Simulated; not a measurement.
GdPt2Si2

Method: PBE+U (U_eff = 3 eV on Gd 4f), scalar-relativistic; collinear spin; PAW, 420 eV, 6×6×2 k-mesh, Gaussian smearing of 0.05 eV; PAW files: the program's generated set soft_2.

Space group P4/nmm:1 (No. 129). a = 4.247 Å, b = 4.247 Å, c = 9.789 Å, α = 90.00°, β = 90.00°, γ = 90.00°
| atom | site | symmetry | x | y | z |
| --- | --- | --- | --- | --- | --- |
| Gd | 2c | 4mm | 0.0000 | 0.5000 | 0.7460 |
| Si | 2b | -4m2 | 0.0000 | 0.0000 | 0.5000 |
| Si | 2c | 4mm | 0.0000 | 0.5000 | 0.1314 |
| Pt | 2a | -4m2 | 0.0000 | 0.0000 | 0.0000 |
| Pt | 2c | 4mm | 0.0000 | 0.5000 | 0.3777 |

The chain of runs began from a cell as deposited in COD, expanded in volume.

Magnetic state: ferromagnetic, site spin moments Gd 7.09 μB.

The pressure at this geometry is -0.1 GPa.

Q: Which orbitals carry the states at the Fermi level, and how many states are there?

A: Within 0.1 eV of it: Gd 5d 31 %, Pt 5d 30 %, Si 3p 29 % (shares among the projected shells). The density of states at the Fermi level is about 5.3 states/eV per cell, averaged over 0.3 eV.

Density of states (tetrahedra, averaged over 0.3 eV; states/eV per cell of 10 atoms; energy in eV from the Fermi level; projections on Löwdin-orthogonalised atomic orbitals, summed over sites):

| E | total | Pt 5d down | Pt 5d up | Gd 4f down | Si 3p | Gd 5d up |
| --- | --- | --- | --- | --- | --- | --- |
| -5.80 | 9.1 | 2.5 | 2.5 | 0.0 | 2.6 | 0.2 |
| -5.50 | 7.8 | 2.6 | 2.7 | 0.0 | 1.7 | 0.2 |
| -5.20 | 10.6 | 3.8 | 3.9 | 0.0 | 2.1 | 0.2 |
| -4.90 | 13.1 | 5.0 | 4.7 | 0.0 | 2.5 | 0.2 |
| -4.60 | 10.2 | 3.8 | 4.1 | 0.0 | 1.6 | 0.1 |
| -4.30 | 16.7 | 6.5 | 6.7 | 0.0 | 1.7 | 0.3 |
| -4.00 | 13.9 | 6.0 | 5.5 | 0.0 | 1.0 | 0.3 |
| -3.70 | 12.8 | 5.3 | 5.4 | 0.0 | 0.8 | 0.3 |
| -3.40 | 8.5 | 3.4 | 3.5 | 0.0 | 0.7 | 0.2 |
| -3.10 | 11.0 | 4.3 | 4.2 | 0.0 | 0.9 | 0.3 |
| -2.80 | 6.9 | 2.6 | 2.3 | 0.0 | 0.7 | 0.2 |
| -2.50 | 4.0 | 1.3 | 1.2 | 0.0 | 0.7 | 0.2 |
| -2.20 | 4.2 | 0.9 | 0.9 | 0.0 | 1.3 | 0.2 |
| -1.90 | 4.5 | 0.9 | 0.9 | 0.0 | 1.4 | 0.4 |
| -1.60 | 5.0 | 0.8 | 0.8 | 0.0 | 1.8 | 0.5 |
| -1.30 | 4.4 | 0.6 | 0.6 | 0.0 | 1.7 | 0.6 |
| -1.00 | 4.6 | 0.5 | 0.7 | 0.0 | 1.6 | 0.7 |
| -0.70 | 5.4 | 0.8 | 0.7 | 0.0 | 1.7 | 0.8 |
| -0.40 | 4.5 | 0.7 | 0.8 | 0.0 | 1.3 | 0.7 |
| -0.10 | 5.3 | 0.8 | 0.8 | 0.1 | 1.5 | 0.9 |
| 0.20 | 4.8 | 0.7 | 0.5 | 0.2 | 1.3 | 0.7 |
| 0.50 | 4.1 | 0.5 | 0.5 | 0.2 | 1.0 | 0.6 |
| 0.80 | 3.3 | 0.4 | 0.4 | 0.3 | 0.8 | 0.6 |
| 1.10 | 2.9 | 0.3 | 0.3 | 0.5 | 0.6 | 0.5 |
| 1.40 | 5.9 | 0.3 | 0.3 | 2.7 | 0.8 | 0.8 |
| 1.70 | 42.5 | 0.4 | 0.2 | 38.9 | 0.7 | 0.4 |
| 2.00 | 4.4 | 0.2 | 0.2 | 1.8 | 0.6 | 0.5 |
| 2.30 | 4.6 | 0.1 | 0.4 | 0.3 | 1.0 | 1.5 |
| 2.60 | 5.5 | 0.2 | 0.4 | 0.3 | 1.2 | 1.7 |
| 2.90 | 7.4 | 0.3 | 0.4 | 0.3 | 1.4 | 2.4 |
| 3.20 | 8.1 | 0.3 | 0.3 | 0.2 | 1.3 | 2.6 |
| 3.50 | 8.0 | 0.3 | 0.3 | 0.1 | 1.4 | 2.0 |
| 3.80 | 9.0 | 0.3 | 0.4 | 0.1 | 1.7 | 1.8 |
| 4.10 | 8.2 | 0.3 | 0.3 | 0.1 | 1.4 | 1.3 |

Scalar-relativistic only: spin–orbit splittings of the heavy atoms' levels are missing. Site moments are of spin, integrated over atomic spheres.

Time and hardware: of two timed runs behind this (inputs of 10 atoms), the shorter took 20 s of wall time and the longer 68 s, on 4 threads of AMD EPYC 7R43 (Zen 3). For example: PBE+U single point, 20 s. Launch command: `dft run input.yaml --threads 4 --pin off --max-ram 8192MiB --backend cpu --events-out ev --progress --plain --runs-dir out`. The hosts were shared with other jobs. The program was a development build.
